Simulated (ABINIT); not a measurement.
Input of an ABINIT 10.8.3 (patched build) run:

run.abi

```
ndtset 7
getwfk -1
scalecart1 3*0.9795861087
scalecart2 3*0.9864848297
scalecart3 3*0.9932883884
scalecart4 3*1.0000000000
scalecart5 3*1.0066227096
scalecart6 3*1.0131594038
scalecart7 3*1.0196128224

pp_dirpath "./"
pseudos "Cr.GGA_PBE-JTH.xml"

acell 4.8587547043 4.8587547043 4.8587547043
rprim
    -0.5773502692     0.5773502692     0.5773502692
     0.5773502692    -0.5773502692     0.5773502692
     0.5773502692     0.5773502692    -0.5773502692
ntypat 1
znucl 24
natom 1
typat 1
xred
     0.0000000000     0.0000000000     0.0000000000

ecut 23.0
pawecutdg 45.0
pawxcdev 0

kptopt 1
ngkpt 12 12 12
nshiftk 1
shiftk 0.0 0.0 0.0

ixc 11

nband 12
occopt 3
tsmear 0.05 eV

nsppol 2
spinat
     0.0000000000     0.0000000000     3.0000000000

nstep 100
tolvrs 1.0e-9

iomode 3
prtwf 1
prtden 0
prteig 0
prtebands 0
enunit 2
```

Potentials or basis: JTH PAW PBE v2.0.

Run with:

```sh
$ abinit run.abi > log 2>&1
```

Problem. What does it give for the equilibrium volume?

Solution. 11.50 Å³/atom (rough: see the caveat).

Problem. What does it give for the bulk modulus?

Solution. 251 GPa (rough).

Energy against volume, from the lowest point:
```csv
volume (Å³/atom),energy (meV/atom)
12.299,0.00
12.561,26.93
12.823,59.53
13.084,97.27
13.346,139.43
13.608,185.56
13.870,235.22
```

Caveat: pressures at fixed basis lie under the slope of the energies; the minimum lies near or beyond the end of the volumes run.

The PBE equation of state behind this needed 5 min (wall time) on one thread of Arm Neoverse V1. The host was shared with other jobs, which can slow a run.
